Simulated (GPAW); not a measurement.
KBr:

```
Br K
1.0
     0.00000    3.30000    3.30000
     3.30000    0.00000    3.30000
     3.30000    3.30000    0.00000
Br K
1 1
Direct
  0.50000 0.50000 0.50000
  0.00000 0.00000 0.00000
```

```yaml
Program: GPAW 26.7.0
Task: relaxation of cell and atoms
Functional: PBE
Potentials_or_basis: GPAW PAW data sets (gpaw-data 1.2.1)
Cutoff: 600 eV
Basis: pw
k_mesh: 7 × 7 × 7
Occupations: fermi-dirac, width 0.05 eV
Spin: no spin polarisation
```

At the start: pressure 0.7 GPa; volume 35.94 Å³/atom.

Q: Where does the relaxation end?

A: Over 3 steps the energy falls by 3.7 meV/atom and the volume is 37.54 Å³/atom (+4.5 %); space group Fm-3m (No. 225, to 0.05 Å).

Step by step:
```csv
step,energy change (eV),largest force (eV/Å),pressure (GPa),volume (Å³)
1,0.0000,0.0000,0.70,71.87
2,-0.0010,0.0000,0.64,72.12
3,-0.0073,0.0000,0.03,75.09
```

Final structure:
```yaml
crystal:
  lattice:
    - [0.00000, 3.34849, 3.34849]
    - [3.34849, 0.00000, 3.34849]
    - [3.34849, 3.34849, 0.00000]
  atoms:
    - { symbol: Br, position: [0.50000, 0.50000, 0.50000] }
    - { symbol: K, position: [0.00000, 0.00000, 0.00000] }
```

Caveat: the real-space grid changes only in steps as the cell moves.

The PBE cell relaxation behind this (2 atoms in its input) needed 33 s (wall time) on one thread of Arm Neoverse V2. The host was shared with other jobs.
